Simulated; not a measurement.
Co₂Si: predicting SCF behaviour

We look at Co₂Si: a measured crystal structure (space group Pnma), with 12 atoms per cell. Source: COD entry 9009209; the sample's temperature and pressure aren't taken into account, and it need not be the stable phase.

```xyz
12
Lattice="4.9180 0.0000 0.0000 0.0000 3.7380 0.0000 0.0000 0.0000 7.1090" Properties=species:S:1:pos:R:3 pbc="T T T"
Si    1.4656    2.8035    4.3436
Si    3.4524    0.9345    2.7654
Si    0.9934    0.9345    0.7891
Si    3.9246    2.8035    6.3199
Co    4.7311    2.8035    1.5498
Co    0.1869    0.9345    5.5592
Co    2.6459    0.9345    5.1043
Co    2.2721    2.8035    2.0047
Co    4.0623    2.8035    3.9953
Co    0.8557    0.9345    3.1137
Co    3.3147    0.9345    0.4408
Co    1.6033    2.8035    6.6682
```

Site labels below count the atoms in this order, from 1.

All numbers below come from DFT, PBE, PAW, plane waves, scalar-relativistic in a development build ahead of 0.2.0.

| Setting | Value |
| --- | --- |
| Plane-wave cutoff | 420 eV |
| k-point mesh | 4×5×3 (Γ-centred) |
| Occupations | Fermi–Dirac smearing, 0.05 eV |
| Valence electrons | 152 |
| Spin | collinear, starting moments Co5 3.00, Co6 3.00, Co7 3.00, Co8 3.00, Co9 3.00, Co10 3.00, Co11 3.00, Co12 3.00 μB |

Moments by site are taken inside atomic spheres; the rest lies between them.

The starting density is a sum of atomic densities. β is the mixing step of the charge; the magnetisation has a step of its own, which the program sets unless it is named.

A small moment in a metal is sensitive to the mesh and the smearing. Only one magnetic start was run, with no search, so the state need not be the lowest.

Default run: converged in 19 iterations, ferromagnetic, site moments Co5 0.53, Co6 0.53, Co7 0.53, Co8 0.53, Co9 0.31, Co10 0.31, Co11 0.31, Co12 0.31 μB, total 3.02 μB per cell, no gap on the k-mesh. The search for lower states is off, and runs that name a mixer don't switch to direct minimisation.

Problem. What happens with linear mixing, β 0.5, no preconditioner (limit 60 iterations)?

Solution. Not converged after 60 iterations. The run falls into a cycle of 2 steps and the residual stays around 8e+03 eV: the energy estimate swings by 22 eV, as each step overshoots and the next one undoes it.

Problem. What happens with linear mixing, β 1.0, Kerker (limit 60 iterations)?

Solution. Not converged after 60 iterations. The run falls into a cycle of 2 steps and the residual stays around 9e+03 eV: the energy estimate swings by 10 eV, as each step overshoots and the next one undoes it.

Time and hardware: 3 timed runs behind this (inputs of 12 atoms; 2 unconverged or failed) lasted 29 s to 8.8 min of wall time each, on 2 threads of Arm Neoverse V1. Launch command: `dft run input.yaml --threads 2 --pin off --max-ram 5120MiB --backend cpu --events-out ev --progress --plain --runs-dir out`. The hosts were shared with other jobs, which can slow a run.
